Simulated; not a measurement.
**ErCuTe$_{2}$: constrained-RPA interactions, PBE, without spin or U (computed with an electronic-structure code, plane waves, PAW)**

```cif
data_structure
_symmetry_space_group_name_H-M 'P-3m1'
_symmetry_Int_Tables_number 164
_cell_length_a 4.1953
_cell_length_b 4.1953
_cell_length_c 6.7532
_cell_angle_alpha 90.000
_cell_angle_beta 90.000
_cell_angle_gamma 120.000
_cell_volume 102.94
loop_
_atom_site_label
_atom_site_type_symbol
_atom_site_symmetry_multiplicity
_atom_site_Wyckoff_symbol
_atom_site_fract_x
_atom_site_fract_y
_atom_site_fract_z
_atom_site_occupancy
Cu1 Cu 1 b 0.00000 0.00000 0.50000 1
Er1 Er 1 a 0.00000 0.00000 0.00000 1
Te1 Te 2 d 0.33333 0.66667 0.27978 1
```

Run with:

```bash
dft run input.yaml --threads 4 --pin off --max-ram 6144MiB --backend cpu --events-out ev --progress --plain --runs-dir out
```

input.yaml:

```yaml
crystal:
  lattice:
    - [4.1953081237, -1.0e-10, 0.0]
    - [-2.0976540618, 3.6332434119, 0.0]
    - [0.0, 0.0, 6.7531697195]
  atoms:
    - { symbol: Cu, position: [0.0, 0.0, 0.5] }
    - { symbol: Er, position: [0.0, 0.0, 0.0] }
    - { symbol: Te, position: [0.3333333333, 0.6666666667, 0.2797829711] }
    - { symbol: Te, position: [0.6666666667, 0.3333333333, 0.7202170289] }
basis:
  ecutwfc: 420
  ecutrho_ratio: 4
kpoints:
  mp_grid: { grid: [4, 4, 2] }
hamiltonian:
  xc: pbe
scf:
  occupations: { method: gaussian, width: 0.05 }
  n_extra_bands: 26
output:
  eigenvalues: true
  crpa:
    accuracy: low
    n_empty_bands: 245
    ecut_chi: 120.0
    kmesh: [4, 4, 2]
    target_bands: [v6, c1]
    projections: [{ species: Er, l: f }]
```

Output (shortened):

```
Er: projections on atomic orbitals take those of the free atom [Kr 4d10] 4f12 5s2 5p6 5d0 6s2, of charge +0.00 (hamiltonian.pseudopotentials.projection_atoms); the dataset's partial waves leave at most 1.3e-4 of an orbital's norm unspanned inside its sphere
scf.n_extra_bands = 26 over 37 filled bands (N_el = 73.0): the run solves 63 bands
Engine: dft, aarch64-unknown-linux-gnu
Crystal: 4 atoms, lattice volume = 102.936 Å³
Basis set: ecut = 420 eV, 1985 PW (Γ)
Bands: 63, of which v1, the nominal top of the filled ones, is band 37 counted from 1 (36 counted from 0)
Symmetry: 12 space group operations
Space group: P-3m1 (ITA 164), of the structure as read, at distance tolerance 4.7e-5 Å
k-points: 8 of 32
Initial wavefunctions: pseudopotential atomic-orbital guess
[…]
NSCF: frozen V_eff on 8 k-points
NSCF: frozen V_eff on 32 k-points
cRPA screening: q 1/32
cRPA screening: q 2/32
cRPA screening: q 3/32
cRPA screening: q 9/32 (q-point 4)
cRPA screening: q 15/32 (q-point 5)
cRPA screening: q 18/32 (q-point 6)
cRPA screening: q 21/32 (q-point 11)
cRPA screening: q 27/32 (q-point 12)
SCF converged after 17 iterations
Free energy (F): -32673.854365 eV
Harris-Foulkes:  -32673.854365 eV  (|F-HF|=3.38e-8)
Internal energy: -32673.807356 eV  (E = F + TS)
E sigma→0 (E₀):  -32673.830861 eV
Entropy (-TS):   -0.047009 eV (-11.752 meV/atom)
Fermi energy:    11.370419 eV
--- cRPA (band scheme, projected local orbitals): target bands 32..38 (1-based), 7 Wannier function(s), 4×4×2 mesh, 282 bands' worth read of 287 solved, ecut_chi 120.0 eV, v(q+G=0) probe_charge, pair densities all_electron ---
  χ-basis size per q: N_G = 300..314
  window electrons = 11.0000, filled by tetrahedron_uncorrected; constrained ε̄⁻¹(q = 0, 0) head = 0.035943; min gauge Gram eig = 0.2855
  Kanamori averages over each shell's own Wannier functions (sites counted from 0, functions from 1):
    Site 1, 4F, 7 of 7 f orbitals (Wannier functions 1, 2, 3, 4, 5, 6, 7; wannier90's mr 1, 2, 3, 4, 5, 6, 7):
      screened: U = 2.9556 eV, U' = 1.7361 eV, J = 0.5631 eV
      screened f-shell averages: U_bar = F0 = 1.9103 eV, J_bar = 0.7373 eV
      screened, to within: U = 7.1e-2 eV, U' = 7.1e-2 eV, J = 8.0e-3 eV
      screened f-shell averages, to within: U_bar = 5.7e-2 eV, J_bar = 1.1e-2 eV
      bare: V = 29.3041 eV, V' = 27.5757 eV, J = 0.7838 eV
      bare f-shell averages: V_bar = F0 = 27.8226 eV, J_bar = 1.0308 eV
```

In short: Er f shell on atom 2, f model (bands v6 to c1 left out of the screening): static Kanamori U = 2.96 eV, U′ = 1.74 eV, J = 0.56 eV, bare V = 29.3 eV, Slater means F0 = 1.91 eV and J = 0.74 eV.

Time: 7.2 min on 4 threads of Arm Neoverse V1, with other jobs on the host, peak memory 1.3 GiB.

Caveats: coarse k-point mesh; it rests on a state without spin or U, which isn't the ground state of the open shell; projected orbitals fit the window loosely; spin–orbit coupling is left out; the structure was taken from the Materials Project database, whose cells are computed, and wasn't matched to a measured crystal.
